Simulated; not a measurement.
# MnI2: how the settings move a single-point run

How sensitive is a single-point run of MnI2 to its settings? A reference run comes first, then one run with altered input.

The COD entry's cell or inner coordinates are ideal or old and differ from later refinements, so a difference from it is no clean test against experiment.

Program: an electronic-structure code. Level of theory: reference: DFT, LDA+U, PAW with the program's default frozen-core files, scalar-relativistic. These are calculated values, not measurements.

### Step 1. The starting structure

The structure is trigonal, space group P-3m1 (No. 164). The conventional cell has a = 4.160 Å, b = 4.160 Å, c = 6.820 Å, α = 90.00°, β = 90.00°, γ = 120.00°. Mn (site symmetry -3m) has 6 I at 2.95 Å as nearest neighbours. I (site symmetry 3m) is surrounded by 3 Mn at 2.95 Å.

As a file:

```
CELL_PARAMETERS angstrom
4.16000 0.00000 0.00000
-2.08000 3.60267 0.00000
0.00000 0.00000 6.82000
ATOMIC_POSITIONS crystal
Mn 0.00000 0.00000 0.00000
I 0.33333 0.66667 0.25000
I 0.66667 0.33333 0.75000
```

### Step 2. The reference run

Input file input.yaml:

```yaml
crystal:
  lattice:
    - [4.16, 0.0, 0.0]
    - [-2.08, 3.6026656797, 0.0]
    - [0.0, 0.0, 6.82]
  atoms:
    - { symbol: Mn, position: [0.0, 0.0, 0.0], spin: 4.0 }
    - { symbol: I, position: [0.3333333333, 0.6666666667, 0.25] }
    - { symbol: I, position: [0.6666666667, 0.3333333333, 0.75] }
magnetization:
  spin_polarized: true
kpoints:
  mp_grid: { grid: [9, 9, 5] }
scf:
  occupations: { method: fermi_dirac, width: 0.05 }
hamiltonian:
  xc: lda
  pseudopotentials: { kind: paw }
  hubbard: { sites: [{ species: Mn, l: d, u_eff: 3 }] }
output:
  forces: true
  stress: true
  eigenvalues: true
  hubbard: { sites: [{ species: Mn, l: d }] }
  populations: true
  dos: { projected: true, de: 0.1, e_range: [-10, 8] }
```

On the command line:

```bash
$ dft run input.yaml --threads 2 --pin off --max-ram 6144MiB --backend cpu --events-out ev --progress --plain --runs-dir out
```

### Step 3. Variant: lower_state_search standard

Changes to input.yaml since step 2:

```diff
@@ -15,2 +15,3 @@
   occupations: { method: fermi_dirac, width: 0.05 }
+  lower_state_search: standard
 hamiltonian:
@@ -25,2 +26,5 @@
   populations: true
-  dos: { projected: true, de: 0.1, e_range: [-10, 8] }
+  write_density: true
+  write_potential: true
+  elf: true
+  volumetric_format: npy
```

**Question.** What will these runs give? Wanted: for each run, ending; energy change; pressure; gap; abs. moment; force.

**Answer**, as computed:

```
                           run     ending  energy change  pressure (GPa)  gap (eV)  abs. moment (μB)  force (eV/Å)  cycles  time
                     reference  converged              0            -2.9      2.13              5.00          0.49      11  15 s
1: lower_state_search standard  converged   0.0 meV/atom            -2.9      2.13              5.00          0.49      11  16 s
```

Times don't compare one to one where runs were asked for different outputs or read a saved state (see the inputs); cycles may leave out searches for a lower state.

Residual by cycle in the longest SCF loop of each run; runs are numbered as in the table. The quantity is the density residual dr2, in eV.

```
cycle  reference    run 1
    1        135      135
    2       8.16     8.16
    3       2.31     2.31
    4      0.105    0.105
    5     0.0545   0.0545
    6    0.00207  0.00207
    7     7.2e-4   7.2e-4
    8     3.9e-5   3.9e-5
    9     6.8e-6   6.8e-6
   10     6.5e-7   6.5e-7
   11     6.0e-8   6.0e-8
```

The changed input (search for lower states) leaves the energy the same to the digits printed. The gap of the reference lacks spin-orbit coupling, though the cell holds I.

Run times: of two timed runs behind this (inputs of 3 atoms), the shorter took 15 s of wall time and the longer 16 s, on 2 threads of Arm Neoverse V1. The hosts were shared, so the times are rough. The program was a development build.
